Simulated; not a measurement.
# SnAu (Yuanjiangite) (P6_3/mmc): a series of runs

One crystal, SnAu (Yuanjiangite), is run at these levels: PBE; tasks: single point.

All numbers are computed with an electronic-structure code; they aren't measurements. Logs are shortened: lines on timing, memory, paths and dates and some standing lists are left out, and cuts for length are marked.

**1. The crystal as given**

It takes space group P6_3/mmc (No. 194, hexagonal). Conventional cell: a = 4.314 Å, b = 4.314 Å, c = 5.512 Å, α = 90.00°, β = 90.00°, γ = 120.00°. Around Au (site symmetry -3m) lie 2 Au at 2.76 Å and 6 Sn at 2.85 Å. Sn (site symmetry -6m2) has 6 Au at 2.85 Å as nearest neighbours.

**2. Single point, PBE**

Contents of input.yaml:

```yaml
crystal:
  lattice:
    - [4.314, 0.0, 0.0]
    - [-2.157, 3.7360335919, 0.0]
    - [0.0, 0.0, 5.512]
  atoms:
    - { symbol: Au, position: [0.0, 0.0, 0.5] }
    - { symbol: Au, position: [0.0, 0.0, 0.0] }
    - { symbol: Sn, position: [0.6666666667, 0.3333333333, 0.75] }
    - { symbol: Sn, position: [0.3333333333, 0.6666666667, 0.25] }
hamiltonian:
  xc: pbe
  pseudopotentials: { kind: paw }
kpoints:
  mp_grid: { grid: [7, 7, 5] }
scf:
  occupations: { method: gaussian, width: 0.022 }
output:
  forces: true
  stress: true
  eigenvalues: true
  write_density: true
  write_potential: true
  elf: true
  volumetric_format: npy
```

Potentials or basis: built-in PAW.

Launch:

```
dft run input.yaml --threads 2 --pin off --max-ram 5632MiB --backend cpu --events-out ev --progress --plain --runs-dir out
```

Standard output:

```text
Warning: RAYON_NUM_THREADS=2 ignored (pool sized by the plan → 2); use --threads N
Engine: dft, x86_64-unknown-linux-gnu
Pseudopotentials: kind: paw
Pseudopotential: Au, paw, valence charge 19, recommended cutoff 420 eV (normal), Au.paw
Pseudopotential: Sn, paw, valence charge 14, recommended cutoff 420 eV (normal), Sn.paw
Functional definition: PBE
  parameter kappa = 0.804
  parameter beta = 0.06672455060314922
  exchange = pbe_x(kappa = kappa, mu = beta*pi^2/3)
  correlation = pbe_c(beta = beta)
Crystal: 4 atoms, lattice volume = 88.838 Å³
Basis set: ecut = 420 eV, 1753 PW (Γ), exchange–correlation on 60×60×80 points (8 copies of the dense FFT grid, shifted against one another)
Bands: 40, of which v1, the nominal top of the filled ones, is band 33 counted from 1 (32 counted from 0)
Symmetry: 24 space group operations
Space group: P63/mmc (ITA 194), of the structure as read, at distance tolerance 4.5e-5 Å
k-points: 24 of 245
Non-local potential: Au, projectors of the file, l = 0: 3, l = 1: 2, l = 2: 2, l = 3: 1
Non-local potential: Sn, projectors of the file, l = 0: 2, l = 1: 2, l = 2: 2, l = 3: 2
PAW form: soft (Blöchl's): semilocal exchange-correlation on the pseudo side does not see the compensation charge
PAW one-centre angular grid: Au, 590 points (default); XC on 64 Gauss nodes
PAW one-centre angular grid: Sn, 590 points (default); XC on 64 Gauss nodes
Initial density: superposition of atomic densities (neutral atoms: chi_scale 0, normalization atom), corrected by the library's trained network
Initial wavefunctions: pseudopotential atomic-orbital guess
Functional: x = pbe(κ = 0.804, μ = 0.2195149727645171), c = pbe(β = 0.06672455060314922)
SCF iter   1: F=—  HF=-38347.680763 eV  |F-HF|=—  |Δ(HF+E_count)|=         —  Δρ=1.81e-3  dr2=2.03e-3  ethr=1.77e-3  ⟨swp⟩=7.2  Hψ=4017  notcnv=0  defer=1
preconditioner: auto → LDOS  [insulator: Δε(μ)=0.041 eV  Ē_g=15.799 eV  σ=0.022 eV  W_gap=0.76  n_scr=22 (ndim 8)  ℏωp=27.9 eV  f_vac=0.022  D(μ)=2.31/eV (n_scr^D=20)  ε∞_Penn≈4.1  β→1.0]
SCF iter   2: F=—  HF=-38347.681918 eV  |F-HF|=—  |Δ(HF+E_count)|=   1.15e-3  Δρ=8.49e-4  dr2=5.27e-4  ethr=3.07e-6  ⟨swp⟩=2.6  Hψ=2082  notcnv=0  defer=51
SCF iter   3: F=—  HF=-38347.681758 eV  |F-HF|=—  |Δ(HF+E_count)|=   1.60e-4  Δρ=2.25e-4  dr2=4.74e-5  ethr=7.99e-7  ⟨swp⟩=2.0  Hψ=1689  notcnv=0  defer=51
SCF iter   4: F=—  HF=-38347.681796 eV  |F-HF|=—  |Δ(HF+E_count)|=   3.83e-5  Δρ=5.30e-5  dr2=3.83e-6  ethr=7.18e-8  ⟨swp⟩=2.0  Hψ=1219  notcnv=0  defer=51
SCF iter   5: F=—  HF=-38347.681796 eV  |F-HF|=—  |Δ(HF+E_count)|=   3.29e-7  Δρ=2.34e-5  dr2=3.25e-7  ethr=5.80e-9  ⟨swp⟩=2.0  Hψ=1503  notcnv=0  defer=51
SCF iter   6: F=-38347.681796 eV  HF=-38347.681796 eV  |F-HF|=1.70e-8  |Δ(HF+E_count)|=   9.18e-8  Δρ=4.16e-6  dr2=2.10e-8  ethr=1.52e-10  ⟨swp⟩=13.3  Hψ=7110  notcnv=0
SCF 1 converged in 6 iterations: F = -38347.681796 eV  dr2 = 2.10e-8
SCF converged after 6 iterations
Free energy (F): -38347.681796 eV
Harris-Foulkes:  -38347.681796 eV  (|F-HF|=1.70e-8)
Internal energy: -38347.681179 eV  (E = F + TS)
E sigma→0 (E₀):  -38347.681488 eV
Entropy (-TS):   -0.000617 eV (-0.154 meV/atom)
Fermi energy:    14.637747 eV
--- Per-component energies (eV) ---
  E_band       = -730.352341
  E_kinetic    = 1585.604029
  E_local      = -6244.123776  (includes V_loc(G=0)·N_el)
  E_nonlocal   = 80.335472
  E_hartree    = 3014.017380
  E_xc         = -1223.245600
  E_vxc        = -745.606636  (∫ρ·V_xc dr)
  E_paw        = -27686.356051  (= ΣΔE_a)
  E_vpaw       = -1434.596169  (= ΣTr[D̂ρ^β])
  E_aug_tail   = 0.002737  (compensation charges beyond the density's cutoff)
  E_ewald      = -7873.915370
  E_smearing   = -0.000617  (= −TS)
  E_closure    = -0.000000  (closes the sum)
  Σ components = -38347.681796   (vs F -38347.681796, Δ=0.00e0)
--- Forces (eV/Å), atoms counted from 1 ---
  atom   1  Au    -0.00000000     0.00000000     0.00000000
  atom   2  Au    -0.00000000    -0.00000000     0.00000000
  atom   3  Sn     0.00000000    -0.00000000    -0.00000000
  atom   4  Sn     0.00000000     0.00000000     0.00000000
  max |Σ_I F_I| component: 1.85e-17 eV/Å
--- Stress (GPa, compression-positive) ---
        5.881495      -0.000000       0.000000
        0.000000       5.881495       0.000000
        0.000000       0.000000       7.914502
  P = ⅓ Tr σ = 6.5592 GPa (65.592 kbar)
--- Band table (eV; the first three rows and the last of 24) ---
  k-point 0: bands = ["-91.6262", "-91.6181", "-43.1818", "-43.0568", "-43.0568", "-43.0389", "-43.0389", "-42.9852", "-6.9389", "-6.9389", "-6.9252", "-6.9252", "-6.9175", "-6.9175", "-6.8968", "-6.8791", "-6.8722", "-6.8722", "3.6594", "7.9058", "8.2573", "8.3986", "8.3986", "8.4438", "9.2347", "9.2347", "9.9300", "9.9300", "10.9063", "10.9063", "13.8648", "15.6077", "15.6077", "17.6337", "17.8352", "18.0967", "18.0967", "18.9216", "20.6519", "20.6519"]
  k-point 1: bands = ["-91.6255", "-91.6189", "-43.1632", "-43.0551", "-43.0551", "-43.0406", "-43.0406", "-43.0041", "-6.9380", "-6.9380", "-6.9267", "-6.9267", "-6.9128", "-6.9128", "-6.8949", "-6.8806", "-6.8764", "-6.8764", "3.8830", "6.8695", "8.1644", "8.5422", "8.5422", "9.3315", "9.3315", "9.5919", "9.8004", "9.8004", "10.6176", "10.6176", "13.6768", "16.0159", "16.0159", "17.1196", "18.0220", "18.0220", "18.1494", "19.0422", "20.5445", "20.5445"]
  k-point 2: bands = ["-91.6234", "-91.6209", "-43.1144", "-43.0536", "-43.0506", "-43.0506", "-43.0451", "-43.0451", "-6.9350", "-6.9350", "-6.9305", "-6.9305", "-6.9012", "-6.9012", "-6.8901", "-6.8874", "-6.8874", "-6.8846", "4.5323", "5.5535", "8.8692", "8.9347", "8.9347", "9.4313", "9.4313", "9.6111", "9.6111", "9.6728", "10.0625", "10.0625", "14.1985", "15.6465", "16.8973", "16.8973", "17.6723", "17.6723", "19.2771", "19.3306", "20.2689", "20.4507"]
  k-point 23: bands = ["-91.6234", "-91.6209", "-43.1143", "-43.0536", "-43.0511", "-43.0510", "-43.0456", "-43.0454", "-6.9268", "-6.9228", "-6.9197", "-6.9152", "-6.9136", "-6.9091", "-6.9072", "-6.8936", "-6.8692", "-6.8685", "6.4068", "6.4940", "8.3387", "8.8613", "8.8935", "9.3682", "9.3940", "9.8216", "9.8960", "9.9709", "10.0085", "10.2418", "11.2261", "11.6340", "12.5930", "13.0905", "18.4475", "19.5643", "20.2037", "20.5090", "21.6750", "22.3051"]
```

Wall time 2.9 s (2 threads of Intel Xeon Platinum 8259CL at 2.50GHz (Skylake/Cascade Lake), shared host); peak memory 0.47 GiB.

What came out:

| Property | Result |
| --- | --- |
| Free energy | -38347.6818 eV |
| Pressure | 6.6 GPa |
| Band gap on the k mesh | none (metal or under the smearing width) |

**3. Single point, PBE**

Edit input.yaml of step 2 so:

```diff
@@ -16,3 +16,3 @@
 scf:
-  occupations: { method: gaussian, width: 0.022 }
+  occupations: { method: gaussian, width: 0.023 }
 output:
```

Potentials or basis: built-in PAW.

Launch:

```
dft run input.yaml --threads 2 --pin off --max-ram 5632MiB --backend cpu --events-out ev --progress --plain --runs-dir out
```

Wall time 2.9 s (2 threads of Intel Xeon Platinum 8259CL at 2.50GHz (Skylake/Cascade Lake), shared host); peak memory 0.43 GiB.

The run converged. Its results:

- Free energy: -38347.6818 eV
- Pressure: 6.6 GPa
- Band gap on the k mesh: none (metal or under the smearing width)

Stress tensor (GPa, compression positive):
```
5.88 0.00 0.00
0.00 5.88 0.00
0.00 0.00 7.91
```

Levels at points of the mesh, in eV from the Fermi level:
```csv
k point,band 31,band 32,band 33,band 34,band 35,band 36
"(0.00, 0.00, 0.00)",-0.77,0.97,0.97,3.00,3.20,3.46
```

**4. Single point, PBE**

Edit input.yaml of step 3 so:

```diff
@@ -16,3 +16,3 @@
 scf:
-  occupations: { method: gaussian, width: 0.023 }
+  occupations: { method: gaussian, width: 0.024 }
 output:
@@ -21,5 +21 @@
   eigenvalues: true
-  write_density: true
-  write_potential: true
-  elf: true
-  volumetric_format: npy
```

Launch:

```
dft run input.yaml --threads 2 --pin off --max-ram 5632MiB --backend cpu --events-out ev --progress --plain --runs-dir out
```

It took 2.2 s on 2 threads of Intel Xeon Platinum 8259CL at 2.50GHz (Skylake/Cascade Lake), shared host; peak memory 0.43 GiB.

The run converged. Its results:

| Item | Value |
| --- | --- |
| Free energy | -38347.6819 eV |
| Pressure | 6.5 GPa |
| Band gap on the k mesh | none (metal or under the smearing width) |

Stress tensor (GPa, compression positive):
```
5.88 0.00 0.00
0.00 5.88 0.00
0.00 0.00 7.90
```

Levels at points of the mesh, in eV from the Fermi level:
| k point | band 30 | band 31 | band 32 | band 33 | band 34 | band 35 | band 36 | band 37 |
| --- | --- | --- | --- | --- | --- | --- | --- | --- |
| (0.00, 0.00, 0.00) | -3.73 | -0.77 | 0.97 | 0.97 | 3.00 | 3.20 | 3.46 | 3.46 |

The run has no spin-orbit coupling, so splittings on Au are missing.

**5. Single point, PBE**

Edit input.yaml of step 4 so:

```diff
@@ -16,3 +16,3 @@
 scf:
-  occupations: { method: gaussian, width: 0.024 }
+  occupations: { method: gaussian, width: 0.025 }
 output:
```

Launch:

```
dft run input.yaml --threads 2 --pin off --max-ram 5632MiB --backend cpu --events-out ev --progress --plain --runs-dir out
```

It took 2.1 s on 2 threads of Intel Xeon Platinum 8259CL at 2.50GHz (Skylake/Cascade Lake), shared host; peak memory 0.46 GiB.

It converged, with:

```
Free energy            : -38347.6819 eV
Pressure               : 6.5 GPa
Band gap on the k mesh : none (metal or under the smearing width)
```

Stress tensor (GPa, compression positive):
```
5.87 0.00 0.00
0.00 5.87 0.00
0.00 0.00 7.89
```

Levels at points of the mesh, in eV from the Fermi level:
```
           k point  band 30  band 31  band 32  band 33  band 34  band 35  band 36  band 37
(0.00, 0.00, 0.00)    -3.73    -0.77     0.97     0.97     3.00     3.20     3.46     3.46
```

Spin-orbit coupling is left out, which matters for the levels of Au.

**6. Single point, PBE**

Edit input.yaml of step 5 so:

```diff
@@ -16,3 +16,3 @@
 scf:
-  occupations: { method: gaussian, width: 0.025 }
+  occupations: { method: gaussian, width: 0.026 }
 output:
@@ -21 +21,5 @@
   eigenvalues: true
+  write_density: true
+  write_potential: true
+  elf: true
+  volumetric_format: npy
```

Potentials or basis: built-in PAW.

Launch:

```
dft run input.yaml --threads 2 --pin off --max-ram 5632MiB --backend cpu --events-out ev --progress --plain --runs-dir out
```

Run time: 2.8 s. Hardware: 2 threads of Intel Xeon Platinum 8259CL at 2.50GHz (Skylake/Cascade Lake), shared host; peak memory 0.47 GiB.

Results (log left out):

- Free energy: -38347.6819 eV
- Pressure: 6.5 GPa
- Band gap on the k mesh: none (metal or under the smearing width)

Stress tensor (GPa, compression positive):
```
5.87 0.00 0.00
0.00 5.87 0.00
0.00 0.00 7.88
```

Levels at points of the mesh, in eV from the Fermi level:
| k point | band 31 | band 32 | band 33 | band 34 | band 35 | band 36 |
| --- | --- | --- | --- | --- | --- | --- |
| (0.00, 0.00, 0.00) | -0.77 | 0.97 | 0.97 | 3.00 | 3.20 | 3.46 |

The run has no spin-orbit coupling, so splittings on Au are missing.

**7. The runs side by side**

```csv
smearing,gap on the mesh (eV),pressure (GPa)
gaussian 0.022 eV,none,6.6
gaussian 0.023 eV,none,6.6
gaussian 0.024 eV,none,6.5
gaussian 0.025 eV,none,6.5
gaussian 0.026 eV,none,6.5
```

Alike in all rows: task single point; level PBE; potentials or basis built-in PAW; no spin polarisation; cell as given; k mesh 7 × 7 × 5; cutoff (eV) 420.

Every run on the cell as given and a fine mesh finds a metal.

Total energies depend on the potentials used, so only differences within one code and one set of settings carry meaning.
